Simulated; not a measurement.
ZrO2 with Si replacing Zr — gradients around a point defect

Defect: Si replacing Zr, neutral cell, 48 atoms; a supercell of ZrO2 (baddeleyite type, P2_1/c) built from an entry of the Crystallography Open Database (COD; perhaps a calculated or model structure), with all atoms left at the host's positions.

```
CELL_PARAMETERS angstrom
-5.99646 5.20230 5.25516
4.30094 -5.20230 5.25516
5.99646 5.20230 -5.25516
ATOMIC_POSITIONS crystal
Si 0.12435 0.24260 0.15795
Zr 0.62435 0.74260 0.15795
Zr 0.62435 0.24260 0.65795
Zr 0.12435 0.74260 0.65795
Zr 0.41535 0.50740 0.63175
Zr 0.91535 0.00740 0.63175
Zr 0.91535 0.50740 0.13175
Zr 0.41535 0.00740 0.13175
Zr 0.87565 0.75740 0.84205
Zr 0.37565 0.25740 0.84205
Zr 0.37565 0.75740 0.34205
Zr 0.87565 0.25740 0.34205
Zr 0.58465 0.49260 0.36825
Zr 0.08465 0.99260 0.36825
Zr 0.08465 0.49260 0.86825
Zr 0.58465 0.99260 0.86825
O 0.61755 0.46410 0.60245
O 0.11755 0.96410 0.60245
O 0.11755 0.46410 0.10245
O 0.61755 0.96410 0.10245
O 0.13835 0.28590 0.40345
O 0.63835 0.78590 0.40345
O 0.63835 0.28590 0.90345
O 0.13835 0.78590 0.90345
O 0.38245 0.53590 0.39755
O 0.88245 0.03590 0.39755
O 0.88245 0.53590 0.89755
O 0.38245 0.03590 0.89755
O 0.86165 0.71410 0.59655
O 0.36165 0.21410 0.59655
O 0.36165 0.71410 0.09655
O 0.86165 0.21410 0.09655
O 0.33890 0.20785 0.20045
O 0.83890 0.70785 0.20045
O 0.83890 0.20785 0.70045
O 0.33890 0.70785 0.70045
O 0.49260 0.54215 0.88105
O 0.99260 0.04215 0.88105
O 0.99260 0.54215 0.38105
O 0.49260 0.04215 0.38105
O 0.66110 0.79215 0.79955
O 0.16110 0.29215 0.79955
O 0.16110 0.79215 0.29955
O 0.66110 0.29215 0.29955
O 0.50740 0.45785 0.11895
O 0.00740 0.95785 0.11895
O 0.00740 0.45785 0.61895
O 0.50740 0.95785 0.61895
```

Atoms are numbered from 1 in the order listed; like atoms form one site, named after its first atom.

The defect sits at fractional position (0.1244, 0.2426, 0.1580).

Level of theory: DFT, PBE, plane waves and PAW, scalar-relativistic, 420 eV cutoff, Γ-centred 3×3×3 k-points, Fermi–Dirac smearing 0.01 eV.

C_Q = eQV_zz/h, which is 24.18 MHz for Q = 1 b and V_zz = 10²¹ V/m²; η = (V_xx − V_yy)/V_zz.

Moments used: Q(17O) = -25.58 mb; Q(91Zr) = -176.0 mb. A dash for C_Q marks nuclei without such a moment.

The last gradient column comes from a run on the pure host: its own cell of 12 atoms at the same lattice, PBE, 5×5×5 k-points, atoms as given. Small differences can come from the two k-meshes. Its pressure is 5 GPa.

(1) What gradients do the nuclei at and around the defect feel?

Results:

(1) The run is not spin-polarised.

```csv
site,atoms alike,distance (Å),to the next image (Å),V_zz (10²¹ V/m²),η,C_Q (MHz),V_zz (η) in the pure host
Si,1,0.00,8.55,0.73,0.39,–,Zr 5.13 (0.20)
O33,1,2.05,7.57,9.46,0.18,-5.85,1.05 (0.56)
O38,1,2.06,6.94,8.25,0.23,-5.11,1.05 (0.56)
O19,1,2.15,6.47,7.28,0.17,-4.50,1.05 (0.58)
O46,1,2.16,6.66,5.07,0.40,-3.14,1.05 (0.56)
O21,1,2.17,7.37,5.83,0.11,-3.61,1.05 (0.58)
Zr9,1,3.35,5.96,5.38,0.08,-22.9,5.13 (0.20)
Zr2,1,5.32,5.32,5.17,0.21,-22.0,5.13 (0.20)
O37,1,5.36,5.70,1.02,0.55,-0.631,1.05 (0.56)
```

The nearest sites are listed, then the nearest (where missing) and the farthest of each element: 9 of 48 sites, with |V_zz| up to 5.68 on the others.

Against the pure host, among the host's own atoms, the gradient tensor moves most on O33 at 2.05 Å, by 8.47 along its most changed direction (V_zz from 1.05 to 9.46); on O37, the farthest listed (5.36 Å), it moves by 0.04. On O38, O19, O46 and O21 the largest value lies along another axis than in the host, so the two V_zz can't be compared directly.

The impurity has 14 O at 2.05–4.01 Å, 11 Zr at 3.35–4.02 Å.

The defect repeats with the cell of 48 atoms, so it feels its images. Zr2 and O37 lie about as near to a second image as to the first, so V_zz and η there (zeros too) aren't those beside a lone defect. At the host's positions Si stands 2.05 Å from its nearest O, well beyond a usual Si–O bond, so it would move far on relaxing. Without spin–orbit coupling (the program notes it for Zr) the gradients can shift by some per cent, and by up to a factor of two, as the program warns. The neighbours have not yet relaxed around the defect (largest force 2.9 eV/Å), and relaxing can change the values around it severalfold.

Hardware: 4 threads of Arm Neoverse V2 (aarch64; 8 cores open to the job, memory cap 8.0 GiB, no GPU), a shared host with a load of 0.9 a core. Wall time 1.7 min, CPU time 6.6 min, peak memory 3.4 GiB.
